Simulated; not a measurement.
Input and command of a calculation (plane waves; scalar-relativistic PAW potentials unless the input names others):

```yaml
crystal:
  lattice:
    - [2.976, 0.0, 0.0]
    - [0.0, 2.976, 0.0]
    - [0.0, 0.0, 2.976]
  atoms:
    - { symbol: Ti, position: [0.5, 0.5, 0.5] }
    - { symbol: Fe, position: [0.0, 0.0, 0.0] }
basis:
  ecutwfc: 420
kpoints:
  mp_grid: { grid: [14, 14, 14] }
hamiltonian:
  xc: pbe
  pseudopotentials: { kind: nc }
scf:
  occupations: { method: gaussian, width: 0.1 }
  max_iter: 60
output:
  forces: true
  eigenvalues: true
  stress: true
magnetization:
  spin_polarized: true
  spin_orbit: true
```

```bash
dft run input.yaml --threads 1 --pin off --max-ram 2560MiB --backend cpu --events-out ev --progress --plain --runs-dir out
```

Question: What will the program do with this input?

Answer: The program refuses it, because of spin-orbit coupling on scalar files and without noncollinear: true (magnetization: not typed → {"spin_polarized": true, "spin_orbit": true}; hamiltonian.pseudopotentials: not typed → {"kind": "nc"}). Without those keys it is accepted.

Abridged log:
```
Error: 2 input errors — fix all and re-run
  1. inconsistent input (magnetization.spin_orbit, magnetization.noncollinear): true requires noncollinear: true — spin–orbit coupling acts on 2-spinor wavefunctions; set both flags
  2. inconsistent input (magnetization.spin_orbit, hamiltonian.pseudopotentials.kind): true requires a fully-relativistic hamiltonian.pseudopotentials.kind (nc_fr or paw_fr), or kind: all_electron without datasets and paw, which then solves Dirac's equation on LAPW. paw_fr resolves this project's PAW files (source: dft) by j as it reads them
```